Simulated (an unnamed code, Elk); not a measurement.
Band table of Tc

```
Tc
1.0
     2.74000    0.00000    0.00000
    -1.37000    2.37291    0.00000
     0.00000    0.00000    4.39800
Tc
2
Direct
  0.33333 0.66667 0.25000
  0.66667 0.33333 0.75000
```

Atom numbers follow the list: Tc1, Tc2.

The cell is COD entry 1541062, as deposited and not checked against the literature; nothing was relaxed.

These are results of DFT, PBE, all-electron APW+lo, Dirac cores, scalar-relativistic bands with second-variational spin-orbit coupling in Elk 11.2.3 with local patches, not measurements.

Settings: a Γ-centred 14×14×8 k mesh, Fermi–Dirac smearing of 0.0272 eV, R·Kmax = 8 on the mean sphere radius, lmax = 10, no spin polarisation; the unnamed code's LAPW agrees with Elk's plain run of this crystal in finding no gap (where the two part, Elk's levels and gaps are left out); second-variational spin–orbit splittings of p shells run somewhat low.

Path points, in fractions of the reciprocal vectors: Γ (0.000, 0.000, 0.000), M (0.500, 0.000, 0.000), K (0.333, 0.333, 0.000), A (0.000, 0.000, 0.500), L (0.500, 0.000, 0.500), H (0.333, 0.333, 0.500). Levels in eV from the Fermi level, one of each degenerate spinor pair; bands 17 to 41, counted from the lowest band of the run. The gap is zero.

```
# k(1/Å) point b17 b19 b21 b23 b25 b27 b29 b31 b33 b35 b37 b39 b41
0.000 Γ -7.31 -5.42 -1.65 -1.50 -1.43 -0.95 -0.70 -0.15 -0.02 1.69 2.48 2.63 11.15
0.331 - -6.74 -4.98 -2.31 -1.18 -1.07 -0.99 -0.75 -0.46 -0.32 0.15 2.78 5.15 11.06
0.662 - -5.45 -4.49 -2.93 -2.65 -1.48 -1.13 -0.52 0.33 0.48 0.93 3.11 8.28 10.75
0.993 - -5.12 -4.59 -4.26 -1.71 -1.68 -0.97 -0.85 2.09 2.48 2.76 3.31 10.00 11.13
1.324 M -5.36 -4.72 -4.59 -1.89 -1.13 -0.91 -0.49 2.97 3.29 3.45 5.35 7.17 11.75
1.579 - -5.00 -4.71 -4.28 -1.99 -1.35 -1.23 -0.44 2.88 2.98 3.17 5.75 7.59 12.04
1.834 - -4.73 -4.10 -3.66 -2.25 -2.08 -1.50 -0.24 2.23 2.78 2.85 6.77 7.97 10.21
2.088 K -4.76 -3.39 -3.35 -2.88 -1.92 -1.84 -0.02 2.27 2.39 2.73 8.08 8.14 8.20
2.471 - -4.47 -3.87 -3.57 -3.04 -2.18 -1.14 -0.60 1.28 2.86 2.94 5.16 10.23 11.09
2.853 - -4.83 -3.93 -3.41 -3.29 -1.78 -1.38 -0.38 0.17 1.19 2.05 2.98 9.39 10.78
3.235 - -6.56 -4.84 -2.47 -1.26 -1.17 -0.87 -0.80 -0.67 -0.12 0.16 2.81 5.65 11.03
3.617 Γ -7.31 -5.42 -1.65 -1.50 -1.43 -0.95 -0.70 -0.15 -0.02 1.69 2.48 2.63 11.15
3.855 - -7.00 -5.33 -1.76 -1.67 -1.56 -1.11 -0.89 0.25 0.34 0.84 2.51 2.64 12.32
4.093 - -6.21 -5.18 -1.97 -1.86 -1.69 -1.45 -1.27 -0.77 1.06 1.13 2.37 2.47 14.75
4.331 A -5.39 -5.39 -1.89 -1.89 -1.75 -1.75 -1.58 -1.58 1.85 1.85 1.92 1.92 15.15
4.662 - -4.88 -4.88 -2.67 -2.67 -1.56 -1.56 -1.25 -1.25 1.81 1.81 2.22 2.22 15.82
4.993 - -4.49 -4.49 -3.09 -3.09 -1.40 -1.40 -0.37 -0.37 1.85 1.85 2.93 2.93 16.12
5.324 - -5.05 -5.05 -3.46 -3.46 0.10 0.10 0.42 0.42 2.60 2.60 3.71 3.71 13.44
5.655 L -5.31 -5.31 -3.69 -3.69 0.15 0.15 1.45 1.45 3.22 3.22 4.41 4.41 11.55
5.910 - -5.03 -5.02 -3.48 -3.48 -0.63 -0.61 1.13 1.17 2.87 2.92 5.69 5.72 11.65
6.165 - -4.38 -4.35 -3.08 -3.05 -1.65 -1.64 0.24 0.36 2.77 2.79 7.81 7.83 11.82
6.420 H -3.85 -3.80 -3.28 -3.26 -1.77 -1.74 -0.15 0.02 2.63 2.67 9.37 9.46 11.72
6.802 - -4.39 -4.36 -2.79 -2.76 -1.80 -1.78 -0.33 -0.21 3.09 3.11 6.19 6.20 13.67
7.184 - -4.30 -4.29 -2.76 -2.73 -2.17 -2.17 -0.26 -0.19 2.43 2.44 3.27 3.28 16.18
7.566 - -4.73 -4.72 -2.81 -2.81 -1.64 -1.61 -1.12 -1.08 1.79 1.79 2.32 2.33 15.97
7.948 A -5.39 -5.39 -1.89 -1.89 -1.75 -1.75 -1.58 -1.58 1.85 1.85 1.92 1.92 15.15
```

Wall-clock times with 2 atoms in the input: unnamed code, 47 s on one thread of Arm Neoverse V2. The times give a sense of scale. Some hosts were shared, so the times are rough. The unnamed code was a development build.
